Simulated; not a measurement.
This input for YNi₂B₂C was spoiled on purpose:

```yaml
crystal:
  lattice:
    - [-1.7710349359, 1.7710349359, 5.2082528316]
    - [1.7710349359, -1.7710349359, 5.2082528316]
    - [1.7710349359, 1.7710349359, -5.2082528316]
  atoms:
    - { symbol: B, position: [0.1436042696, 0.1436042696, 0.0] }
    - { symbol: B, position: [0.8563957304, 0.8563957304, 0.0] }
    - { symbol: C, position: [0.0, 0.0, 0.0] }
    - { symbol: Ni, position: [0.75, 0.25, 0.5], spin: 0.8 }
    - { symbol: Ni, position: [0.25, 0.75, 0.5], spin: 0.8 }
    - { symbol: "Y", position: [0.5, 0.5, 0.0] }
basis:
  ecutwfc: 420
  ecutrho_ratio: 4
kpoints:
  mp_grid: { grid: [12, 12, 12] }
hamiltonian:
  xc: pbe
scf:
  occupations: { method: fermi_dirac, width: 0.3 }
  n_extra_bands: 0
  max_iter: 80
output:
  forces: true
  stress: true
magnetization:
  spin_polarized: true
```

Launched as:
```sh
dft run input.yaml --threads 4 --pin off --max-ram 7168MiB --backend cpu --events-out ev --progress --plain --runs-dir out
```

Problem. What is wrong with it?

Solution. Too few bands. Against the sound input: scf.n_extra_bands: 0; scf.occupations: {"method": "gaussian", "width": 0.05} → {"method": "fermi_dirac", "width": 0.3} (the cap on iterations is only a precaution).

What the program printed:

```
Error: inconsistent input (scf.n_extra_bands): n_bands = 29 cannot host the net starting moment |Σ_I m_I| = 1.6000 μB: with N_el = 57 the majority spin channel must hold (N_el + |M|)/2 = 29.3000 electrons at no more than one per band — at least 30 bands (29 bands cap the reachable moment at 2·n_bands − N_el = 1.0000 μB); raise scf.n_extra_bands until at least 30 bands are solved (omitted, it auto-derives to 38)
```

The input was refused before any iteration. It ran for 0.07 s on 4 threads of Intel(R) Xeon(R) Platinum 8488C (Sapphire Rapids), on a shared host, peak memory 0.094 GiB. The run before the change (PBE, 420 eV, 12×12×12 mesh) gave:

| run | P (GPa) | gap on the mesh (eV) | cell moment (μB) | largest force component (eV/Å) |
| --- | --- | --- | --- | --- |
| sound | 0.0 | metal | 0.00 | 0.007 |

The two runs also differ in their start: the sound one had the moments 0.00, 0.00, 0.00, 0.05, 0.05, 0.00 μB typed, and went on from the state of an earlier run.

The chain of runs began from a structure of the Materials Project database, expanded in volume; all values here are this work's own. Such entries can be computed or ordered models and not known phases.
